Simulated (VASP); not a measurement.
# SiRu (Pm-3m) in VASP: single point with LDA

Aim: the single point of SiRu with LDA.

All numbers are computed with VASP 6.6.1; they aren't measurements. Logs are shortened: lines on timing, memory, paths and dates and some standing lists are left out, and cuts for length are marked.

## 1. The crystal as given

The structure is cubic, space group Pm-3m (No. 221). Conventional cell: a = 2.916 Å, b = 2.916 Å, c = 2.916 Å, α = 90.00°, β = 90.00°, γ = 90.00°. Around Si (site symmetry m-3m) lie 8 Ru at 2.53 Å. Ru (site symmetry m-3m) is surrounded by 8 Si at 2.53 Å.

The cell comes from a database or a generator and needn't be the stable form of this composition.

## 2. Single point, LDA

The input, INCAR:

```
SYSTEM = SiRu
PREC = Accurate
ENCUT = 520
EDIFF = 1E-6
ISMEAR = 0
SIGMA = 0.1
LREAL = .FALSE.
LASPH = .TRUE.
NELM = 60
ALGO = Normal
ISIF = 2
LWAVE = .FALSE.
LCHARG = .FALSE.
GGA = CA
NBANDS = 16
```

The input, KPOINTS:

```
Automatic mesh
0
G
  6 6 6
  0 0 0
```

The input, POSCAR:

```
SiRu
1.0
    2.9161240700      0.0000000000      0.0000000000
    0.0000000000      2.9161240700      0.0000000000
    0.0000000000      0.0000000000      2.9161240700
Si Ru
1 1
Direct
    0.5000000000      0.5000000000      0.5000000000
    0.0000000000      0.0000000000      0.0000000000
```

Potentials or basis: VASP PAW LDA potentials, release 64 (Si, Ru_pv).

The run is started by

```bash
$ cat potpaw_LDA.64/Si/POTCAR potpaw_LDA.64/Ru_pv/POTCAR > POTCAR
$ mpirun -np 1 vasp_std > vasp.out
```

OUTCAR:

```text
SYSTEM = SiRu
   PREC = Accurate
   ENCUT = 520
   EDIFF = 1E-6
   ISMEAR = 0
   LREAL = .FALSE.
   LASPH = .TRUE.
   NELM = 60
   ISIF = 2
   GGA = CA

 ion  position               nearest neighbor table
   1  0.500  0.500  0.500-   2 2.53   2 2.53   2 2.53   2 2.53   2 2.53   2 2.53   2 2.53   2 2.53

   2  0.000  0.000  0.000-   1 2.53   1 2.53   1 2.53   1 2.53   1 2.53   1 2.53   1 2.53   1 2.53

  LATTYP: Found a simple cubic cell.
 ALAT       =     2.9161240700

  Lattice vectors:

 A1 = (   2.9161240700,   0.0000000000,   0.0000000000)
 A2 = (   0.0000000000,   2.9161240700,   0.0000000000)
 A3 = (   0.0000000000,   0.0000000000,   2.9161240700)

Analysis of symmetry for initial positions (statically):
=====================================================================
 Subroutine PRICEL returns:
 Original cell was already a primitive cell.

 Routine SETGRP: Setting up the symmetry group for a
 simple cubic supercell.

 Subroutine GETGRP returns: Found 48 space group operations
 (whereof 48 operations were pure point group operations)
 out of a pool of 48 trial point group operations.

The static configuration has the point symmetry O_h .

Analysis of symmetry for dynamics (positions and initial velocities):
=====================================================================
 Subroutine PRICEL returns:
 Original cell was already a primitive cell.

 Routine SETGRP: Setting up the symmetry group for a
 simple cubic supercell.

 Subroutine GETGRP returns: Found 48 space group operations
 (whereof 48 operations were pure point group operations)
 out of a pool of 48 trial point group operations.

The dynamic configuration has the point symmetry O_h .

 Subroutine INISYM returns: Found 48 space group operations
 (whereof 48 operations are pure point group operations),
 and found     1 'primitive' translations

----------------------------------------------------------------------------------------

                                     Primitive cell

  volume of cell :      24.7981

  direct lattice vectors                    reciprocal lattice vectors
     2.916124070  0.000000000  0.000000000     0.342920938  0.000000000  0.000000000
     0.000000000  2.916124070  0.000000000     0.000000000  0.342920938  0.000000000
     0.000000000  0.000000000  2.916124070     0.000000000  0.000000000  0.342920938

  length of vectors
     2.916124070  2.916124070  2.916124070     0.342920938  0.342920938  0.342920938

  position of ions in fractional coordinates (direct lattice)
     0.500000000  0.500000000  0.500000000
     0.000000000  0.000000000  0.000000000

  ion indices of the primitive-cell ions
   primitive index   ion index
                 1           1
                 2           2

----------------------------------------------------------------------------------------

 KPOINTS: Automatic mesh

Automatic generation of k-mesh.
 Grid dimensions read from file:
 generate k-points for:    6    6    6

 Generating k-lattice:

  Cartesian coordinates                     Fractional coordinates (reciprocal lattice)
     0.057153490  0.000000000  0.000000000     0.166666667  0.000000000  0.000000000
     0.000000000  0.057153490  0.000000000     0.000000000  0.166666667  0.000000000
     0.000000000  0.000000000  0.057153490     0.000000000  0.000000000  0.166666667

  Length of vectors
     0.057153490  0.057153490  0.057153490

  Shift w.r.t. Gamma in fractional coordinates (k-lattice)
     0.000000000  0.000000000  0.000000000

 Subroutine IBZKPT returns following result:
 ===========================================

 Found     20 irreducible k-points:

 Following reciprocal coordinates:
            Coordinates               Weight
  0.000000  0.000000  0.000000      1.000000
  0.166667  0.000000  0.000000      6.000000
  0.333333  0.000000  0.000000      6.000000
  0.500000  0.000000  0.000000      3.000000
  0.166667  0.166667  0.000000     12.000000
  0.333333  0.166667  0.000000     24.000000
[... 12 lines left out ...]
  0.500000  0.500000  0.333333      6.000000
  0.500000  0.500000  0.500000      1.000000
   k-points           NKPTS =     20   k-points in BZ     NKDIM =     20   number of bands    NBANDS=     16
   number of dos      NEDOS =    301   number of ions     NIONS =      2
   total plane-waves  NPLWV =  13824
   dimension x,y,z NGX =    24 NGY =   24 NGZ =   24
   dimension x,y,z NGXF=    48 NGYF=   48 NGZF=   48
   ions per type =               1   1
   NGX,Y,Z   is equivalent  to a cutoff of  13.68, 13.68, 13.68 a.u.
   NGXF,Y,Z  is equivalent  to a cutoff of  27.36, 27.36, 27.36 a.u.
 SYSTEM =  SiRu
   PREC   = accura    normal or accurate (medium, high low for compatibility)
   ISTART =      0    job   : 0-new  1-cont  2-samecut
   ICHARG =      2    charge: 1-file 2-atom 10-const
   ISPIN  =      1    spin polarized calculation?
   LNONCOLLINEAR =      F non collinear calculations
   LSORBIT =      F    spin-orbit coupling
   LASPH  =      T    aspherical Exc in radial PAW
   ENCUT  =  520.0 eV  38.22 Ry    6.18 a.u.   5.42  5.42  5.42*2*pi/ulx,y,z
   NELM   =     60;   NELMIN=  2; NELMDL= -5     # of ELM steps
   EDIFF  = 0.1E-05   stopping-criterion for ELM
   LREAL  =      F    real-space projection
   EDIFFG = 0.1E-04   stopping-criterion for IOM
   NSW    =      0    number of steps for IOM
   IBRION =     -1    ionic relax: 0-MD 1-quasi-New 2-CG
   NFREE  =      0    steps in history (QN), initial steepest desc. (CG)
   ISIF   =      2    stress and relaxation
   ISYM   =      2    0-nonsym 1-usesym 2-fastsym
   POTIM  = 0.5000    time-step for ionic-motion
   TEBEG  =    0.0;   TEEND  =   0.0 temperature during run
   PSTRESS=    0.0 pullay stress
   NELECT =      18.0000    total number of electrons
   NUPDOWN=      -1.0000    fix difference up-down
   EMIN   =  10.00;   EMAX   =-10.00  energy-range for DOS
   EFERMI =   0.00;   METHOD = LEGACY
   ISMEAR =     0;   SIGMA  =   0.10  broadening in eV -4-tet -1-fermi 0-gaus
   EFERMI_NEDOS =   21; number of points for ismear=-14 and -15
   IALGO  =     38    algorithm
   IMIX   =      4    mixing-type and parameters
     AMIX     =   0.40;   BMIX     =  1.00
     AMIX_MAG =   1.60;   BMIX_MAG =  1.00
  volume/ion in A,a.u.               =      12.40        83.67
  Fermi-wavevector in a.u.,A,eV,Ry     =   1.471272  2.780301 29.451737  2.164642
  Thomas-Fermi vector in A             =   2.586428
   LORBIT       =      0    0 simple, 1 ext, 2 COOP (PROOUT), +10 PAW based schemes
   GGA     = CA    functional components
   LHFCALC =     F    Hartree Fock is set to
   AEXX    =    0.0000 exact exchange contribution
   IVDW    =     0    specifies the selected vdW correction
   LEPSILON=     F    determine dielectric tensor
   LRPA    =     F    only Hartree local field effects (RPA)
 non-spin polarized calculation
 Gauss-broadening in eV      SIGMA  =   0.10
  energy-cutoff  :      520.00
  volume of cell :       24.80
 maximum number of plane-waves:       691
 NGX is ok and might be reduce to    24
   NGX = 11   NGY = 11   NGZ = 11

 number of electron      18.0000002 magnetization

 Free energy of the ion-electron system (eV)
  ---------------------------------------------------
  ext. energy  EPLUGINS =         0.00000000
  ---------------------------------------------------
  free energy    TOTEN  =       -18.06808831 eV

  energy without entropy =      -18.06427813  energy(sigma->0) =      -18.06618322

 E-fermi :  13.8486     XC(G=0): -13.4197

 val. band max:       13.8266193775   @ k =   0.5000   0.3333   0.3333
 cond. band min:      13.9707699451   @ k =   0.5000   0.5000   0.0000
 fundamental gap:      0.1441505675
 Fermi energy:        13.8486016554

 k-point     1 :       0.0000    0.0000    0.0000
  band No.  band energies     occupation
      1     -29.3579      2.00000
      2     -29.3579      2.00000
      3     -29.3579      2.00000
      4       0.1950      2.00000
      5       8.1593      2.00000
      6       8.1593      2.00000
[... 8 lines left out ...]
     15      23.8595      0.00000
     16      24.7415      0.00000

 k-point     2 :       0.1667    0.0000    0.0000
  band No.  band energies     occupation
      1     -29.4305      2.00000
      2     -29.3515      2.00000
      3     -29.3515      2.00000
      4       0.7321      2.00000
      5       8.1256      2.00000
      6       8.3707      2.00000
[... 8 lines left out ...]
     15      23.8670      0.00000
     16      26.8098      0.00000

 k-point     3 :       0.3333    0.0000    0.0000
  band No.  band energies     occupation
      1     -29.5737      2.00000
      2     -29.3387      2.00000
      3     -29.3387      2.00000
      4       2.2255      2.00000
      5       6.9477      2.00000
      6       8.8495      2.00000
[... 8 lines left out ...]
     15      23.9436      0.00000
     16      25.7194      0.00000

 k-point     4 :       0.5000    0.0000    0.0000
  band No.  band energies     occupation
      1     -29.6442      2.00000
      2     -29.3322      2.00000
      3     -29.3322      2.00000
      4       3.9773      2.00000
      5       5.0427      2.00000
      6       9.1265      2.00000
[... 8 lines left out ...]
     15      22.7674      0.00000
     16      23.8543      0.00000
[... 248 lines left out ...]
 k-point    18 :       0.5000    0.3333    0.3333
  band No.  band energies     occupation
      1     -29.5879      2.00000
      2     -29.5154      2.00000
      3     -29.5114      2.00000
      4       4.9789      2.00000
      5       6.9348      2.00000
      6       6.9452      2.00000
[... 8 lines left out ...]
     15      22.6422      0.00000
     16      23.8641      0.00000

 k-point    19 :       0.5000    0.5000    0.3333
  band No.  band energies     occupation
      1     -29.5790      2.00000
      2     -29.5790      2.00000
      3     -29.5053      2.00000
      4       5.3592      2.00000
      5       6.6926      2.00000
      6       6.6926      2.00000
[... 8 lines left out ...]
     15      21.5293      0.00000
     16      23.8626      0.00000

 k-point    20 :       0.5000    0.5000    0.5000
  band No.  band energies     occupation
      1     -29.5703      2.00000
      2     -29.5703      2.00000
      3     -29.5703      2.00000
      4       6.2498      2.00000
      5       6.2498      2.00000
      6       6.2498      2.00000
[... 8 lines left out ...]
     15      19.8227      0.00000
     16      23.8578      0.00000

------------------------ aborting loop because EDIFF is reached ----------------------------------------

  FORCE on cell =-STRESS in cart. coord.  units (eV):
  Direction    XX          YY          ZZ          XY          YZ          ZX
  --------------------------------------------------------------------------------------
  -------------------------------------------------------------------------------------
  Total       -0.8115955     -0.8115955     -0.8115955     -0.0000000     -0.0000000      0.0000000
  in kB      -52.4363228    -52.4363228    -52.4363228     -0.0000000     -0.0000000      0.0000000
  external PRESSURE =     -52.4363228 kB  Pullay stress =       0.0000000 kB

 VOLUME and BASIS-vectors are now :
 -----------------------------------------------------------------------------
  energy-cutoff  :      520.00
  volume of cell :       24.80
      direct lattice vectors                 reciprocal lattice vectors
     2.916124070  0.000000000  0.000000000     0.342920938  0.000000000  0.000000000
     0.000000000  2.916124070  0.000000000     0.000000000  0.342920938  0.000000000
     0.000000000  0.000000000  2.916124070     0.000000000  0.000000000  0.342920938

 POSITION                                       TOTAL-FORCE (eV/Angst)
 -----------------------------------------------------------------------------------
      1.45806      1.45806      1.45806         0.000000      0.000000      0.000000
      0.00000      0.00000      0.00000         0.000000      0.000000      0.000000
 -----------------------------------------------------------------------------------
    total drift:                                0.000000      0.000000      0.000000

  FREE ENERGIE OF THE ION-ELECTRON SYSTEM (eV)
  ---------------------------------------------------
  free  energy   TOTEN  =       -18.0680883145 eV

  energy  without entropy=      -18.0642781252  energy(sigma->0) =      -18.06618322
```

It took 3.8 s on 1 thread of Intel Xeon 6975P-C (Granite Rapids), shared host; peak memory 0.13 GiB.

Results:

| Property | Result |
| --- | --- |
| Free energy | -18.0681 eV |
| Pressure | -5.2 GPa |
| Band gap on the k mesh | none (metal or under the smearing width) |
